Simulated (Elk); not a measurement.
# Cu: single point with PBE

The system is Cu.

```
Cu
1.0
     1.21846   -3.97638    0.00000
     1.21846    3.97638    0.00000
     0.00000    0.00000    2.47550
Cu
2
Direct
  0.86613 0.13387 0.75000
  0.13387 0.86613 0.25000
```

This isn't the form of Cu at room conditions, which is fcc.

```
Program             : Elk 11.2.3 (patched build)
Task                : single point
Functional          : PBE
Potentials or basis : APW+lo converged
rgkmax              : 10
k mesh              : 11 × 11 × 11
Occupations         : fermi-dirac, width 0.05 eV
Spin                : no spin polarisation
tasks               : [0, 33, 43, 53]
Muffin-tin radii    : Cu 2.15 bohr
gmaxvr              : 20
lmaxapw             : 10
lmaxo               : 10
nrmtscf             : 1.5
nxlo                : 2
lorbcnd             : yes
nempty              : 8
epspot              : 1e-06
epsengy             : 1e-05
maxscl              : 120
tforce              : yes
tshift              : no
```

| Item | Value |
| --- | --- |
| Largest force | 0.056 eV/Å |
| Band gap on the k mesh | none (metal or under the smearing width) |
| Density of states at the Fermi level | 0.49 states/eV per cell |

Forces on the atoms (eV/Å):
```
Cu   0.000 -0.056  0.000
Cu   0.000  0.056  0.000
```

Levels at points of the mesh, in eV from the Fermi level:
| k point | band 13 | band 14 | band 15 | band 16 | band 17 | band 18 | band 19 | band 20 | band 21 | band 22 |
| --- | --- | --- | --- | --- | --- | --- | --- | --- | --- | --- |
| (0.00, 0.00, 0.00) | -2.32 | -2.01 | -1.81 | -1.67 | -1.42 | -0.12 | 4.78 | 14.70 | 18.35 | 19.22 |

Wall time 6.5 min on 2 threads of Arm Neoverse V1, with other jobs on the host, peak memory 0.24 GiB.

Caveat: forces at this basis size can be off by some per cent; some core charge leaks from the spheres.
